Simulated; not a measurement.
# BaTiO3 (Amm2): Pb in place of Ti

Aim: put Pb in place of Ti into a supercell of BaTiO3 (Amm2) with 30 atoms, relax the atoms and find what it costs and how the neighbours respond.

All numbers below are computed with an electronic-structure code (DFT PBEsol, scalar-relativistic, plane waves, PAW).

3 further runs of the same task are left out: 3 set aside as unsound or not needed.

**1. The system as given**

The cell holds 30 atoms (Ba6O18PbTi5): a = 6.916 Å, b = 6.916 Å, c = 8.948 Å, α = 74.90°, β = 74.90°, γ = 69.66°.

As a file:

```cif
data_structure
_symmetry_space_group_name_H-M 'P 1'
_symmetry_Int_Tables_number 1
_cell_length_a 6.9162
_cell_length_b 6.9162
_cell_length_c 8.9476
_cell_angle_alpha 74.905
_cell_angle_beta 74.905
_cell_angle_gamma 69.656
_cell_volume 380.57
loop_
_atom_site_label
_atom_site_type_symbol
_atom_site_fract_x
_atom_site_fract_y
_atom_site_fract_z
_atom_site_occupancy
Ba1 Ba 0.33152 0.33152 0.66667 1
Ba2 Ba 0.16485 0.16485 0.33333 1
Ba3 Ba 0.99818 0.99818 0.00000 1
Ba4 Ba 0.83152 0.83152 0.66667 1
Ba5 Ba 0.66485 0.66485 0.33333 1
Ba6 Ba 0.49818 0.49818 0.00000 1
Pb1 Pb 0.82509 0.32509 0.66667 1
Ti1 Ti 0.65843 0.15843 0.33333 1
Ti2 Ti 0.49176 0.99176 0.00000 1
Ti3 Ti 0.32509 0.82509 0.66667 1
Ti4 Ti 0.15843 0.65843 0.33333 1
Ti5 Ti 0.99176 0.49176 0.00000 1
O1 O 0.67445 0.17445 0.83039 1
O2 O 0.50779 0.00779 0.49705 1
O3 O 0.34112 0.84112 0.16372 1
O4 O 0.17445 0.67445 0.83039 1
O5 O 0.00779 0.50779 0.49705 1
O6 O 0.84112 0.34112 0.16372 1
O7 O 0.75631 0.25631 0.50295 1
O8 O 0.58965 0.08965 0.16961 1
O9 O 0.42298 0.92298 0.83628 1
O10 O 0.25631 0.75631 0.50295 1
O11 O 0.08965 0.58965 0.16961 1
O12 O 0.92298 0.42298 0.83628 1
O13 O 0.58934 0.58934 0.66667 1
O14 O 0.42267 0.42267 0.33333 1
O15 O 0.25601 0.25601 0.00000 1
O16 O 0.08934 0.08934 0.66667 1
O17 O 0.92267 0.92267 0.33333 1
O18 O 0.75601 0.75601 0.00000 1
```

The host was relaxed before at PBEsol: a = 3.950 Å, b = 5.657 Å, c = 5.677 Å, α = 90.00°, β = 90.00°, γ = 90.00° (conventional cell), 12.686 Å³/atom.

Places, in fractions of the supercell: Pb in place of Ti at (0.825, 0.325, 0.667). The start keeps the symmetry of the ideal site.

Earlier runs gave the host's free energy in this supercell, -60164.900 eV, its gap, 2.14 eV.

**2. Charge 0, atoms relaxed**

Contents of input.yaml:

```yaml
crystal:
  lattice:
    - [3.9499157002, 0.0, -5.6773130363]
    - [-3.9499157002, 0.0, -5.6773130363]
    - [0.0, 8.4853545153, -2.8386565182]
  atoms:
    - { symbol: Ba, position: [0.331517391, 0.331517391, 0.6666666667] }
    - { symbol: Ba, position: [0.1648507243, 0.1648507243, 0.3333333333] }
    - { symbol: Ba, position: [0.9981840577, 0.9981840577, 1.0] }
    - { symbol: Ba, position: [0.831517391, 0.831517391, 0.6666666667] }
    - { symbol: Ba, position: [0.6648507243, 0.6648507243, 0.3333333333] }
    - { symbol: Ba, position: [0.4981840577, 0.4981840577, 0.0] }
    - { symbol: Pb, position: [0.8250937915, 0.3250937915, 0.6666666667] }
    - { symbol: Ti, position: [0.6584271249, 0.1584271249, 0.3333333333] }
    - { symbol: Ti, position: [0.4917604582, 0.9917604582, 1.0] }
    - { symbol: Ti, position: [0.3250937915, 0.8250937915, 0.6666666667] }
    - { symbol: Ti, position: [0.1584271249, 0.6584271249, 0.3333333333] }
    - { symbol: Ti, position: [0.9917604582, 0.4917604582, 1.0] }
    - { symbol: O, position: [0.6744531072, 0.1744531072, 0.8303859628] }
    - { symbol: O, position: [0.5077864405, 0.0077864405, 0.4970526295] }
    - { symbol: O, position: [0.3411197739, 0.8411197739, 0.1637192962] }
    - { symbol: O, position: [0.1744531072, 0.6744531072, 0.8303859628] }
    - { symbol: O, position: [0.0077864405, 0.5077864405, 0.4970526295] }
    - { symbol: O, position: [0.8411197739, 0.3411197739, 0.1637192962] }
    - { symbol: O, position: [0.7563127553, 0.2563127553, 0.5029473705] }
    - { symbol: O, position: [0.5896460886, 0.0896460886, 0.1696140372] }
    - { symbol: O, position: [0.4229794219, 0.9229794219, 0.8362807038] }
    - { symbol: O, position: [0.2563127553, 0.7563127553, 0.5029473705] }
    - { symbol: O, position: [0.0896460886, 0.5896460886, 0.1696140372] }
    - { symbol: O, position: [0.9229794219, 0.4229794219, 0.8362807038] }
    - { symbol: O, position: [0.5893396217, 0.5893396217, 0.6666666667] }
    - { symbol: O, position: [0.422672955, 0.422672955, 0.3333333333] }
    - { symbol: O, position: [0.2560062883, 0.2560062883, 1.0] }
    - { symbol: O, position: [0.0893396217, 0.0893396217, 0.6666666667] }
    - { symbol: O, position: [0.922672955, 0.922672955, 0.3333333333] }
    - { symbol: O, position: [0.7560062883, 0.7560062883, 1.0] }
  host:
    lattice:
      - [3.9499157002, 0.0, 0.0]
      - [0.0, 2.8284515051, 2.8386565182]
      - [0.0, -2.8284515051, 2.8386565182]
    atoms:
      - { symbol: Ba, position: [0.0, 0.0036318847, 0.0036318847] }
      - { symbol: Ti, position: [0.5, 0.5164790836, 0.5164790836] }
      - { symbol: O, position: [0.5, 0.9814797485, 0.49032186] }
      - { symbol: O, position: [0.5, 0.49032186, 0.9814797485] }
      - { symbol: O, position: [0.0, 0.4879874233, 0.4879874233] }
basis:
  ecutwfc: 420
  xc_grid: 2
kpoints:
  mp_grid: { grid: [2, 2, 2], shift: [0.5, 0.5, 0.5] }
hamiltonian:
  xc: pbesol
scf:
  occupations: { method: gaussian, width: 0.02 }
output:
  forces: true
  stress: false
  eigenvalues: true
  charged_corrections: { defect_position: [0.82509379, 0.32509379, 0.66666667] }
relax:
  adjacent_minimum: "off"
  f_tol: 0.03
  max_steps: 40
```

The run is started by

```bash
$ dft run input.yaml --threads 8 --pin off --max-ram 16384MiB --backend cpu --events-out ev --progress --plain --runs-dir out
```

What it wrote, shortened:

```text
Warning: RAYON_NUM_THREADS=8 ignored (pool sized by the plan → 8); use --threads N
[...]
Pseudopotentials: kind: paw
Pseudopotential: Ba, paw, valence charge 10, recommended cutoff 420 eV (normal), Ba.paw
Pseudopotential: Pb, paw, valence charge 14, recommended cutoff 420 eV (normal), Pb.paw
Pseudopotential: Ti, paw, valence charge 12, recommended cutoff 420 eV (normal), Ti.paw
Pseudopotential: O, paw, valence charge 6, recommended cutoff 420 eV (normal), O.paw
Functional definition: PBEsol
[...]
Crystal: 30 atoms, lattice volume = 380.567 Å³
Basis set: ecut = 420 eV, 7453 PW (Γ), exchange–correlation on 96×96×120 points (8 copies of the dense FFT grid, shifted against one another)
Bands: 151, of which v1, the nominal top of the filled ones, is band 121 counted from 1 (120 counted from 0)
Symmetry: 2 space group operations
Space group: Cm (ITA 8), of the structure as read, at distance tolerance 7.2e-5 Å
k-points: 3 of 8 (time reversal used)
[...]
SCF iter   1: F=—  HF=-69436.444362 eV  |F-HF|=—  |Δ(HF+E_count)|=         —  Δρ=1.72e-2  dr2=9.66e-1  ethr=1.77e-3  ⟨swp⟩=8.0  Hψ=2220  notcnv=0  defer=11
[...]
relax step   1: F+E_penalty+E_count = -69436.22654277 eV  Δ(F+E_penalty+E_count) = +0.000e0 eV  max|allowed force component| = 5.997e0 eV/Å  Δτ_max = 0.0000 Å  (6 SCF iters, dr2 threshold 2.25e-5 eV, accepted)
[...]
relax step   4: F+E_penalty+E_count = -69438.17382982 eV  Δ(F+E_penalty+E_count) = -2.001e-1 eV  max|allowed force component| = 3.390e-1 eV/Å  Δτ_max = 0.0848 Å  (6 SCF iters, dr2 threshold 1.00e-4 eV, accepted)
[...]
relax step   5: F+E_penalty+E_count = -69438.19231902 eV  Δ(F+E_penalty+E_count) = -1.849e-2 eV  max|allowed force component| = 1.048e-1 eV/Å  Δτ_max = 0.0465 Å  (6 SCF iters, dr2 threshold 1.42e-5 eV, accepted)
[...]
SCF iter   4: F=—  HF=-69438.194451 eV  |F-HF|=—  |Δ(HF+E_count)|=   3.36e-6  Δρ=2.00e-5  dr2=1.57e-6  ethr=8.79e-9  ⟨swp⟩=2.0  Hψ=606  notcnv=0  defer=76
```

(Part 1 of 2 ends here.)

Time and hardware: 4 of the runs behind this (inputs of 5 to 30 atoms) took 3.3 to 31 s of wall time each, on 8 threads of Arm Neoverse V2. Of these: PBEsol single point (30 atoms), 3.3 s; PBEsol cell relaxation (5 atoms), 16 s; PBEsol relaxation (30 atoms), 31 s. Each time covers all that its run computed. The machines were shared, and the program was a development build.
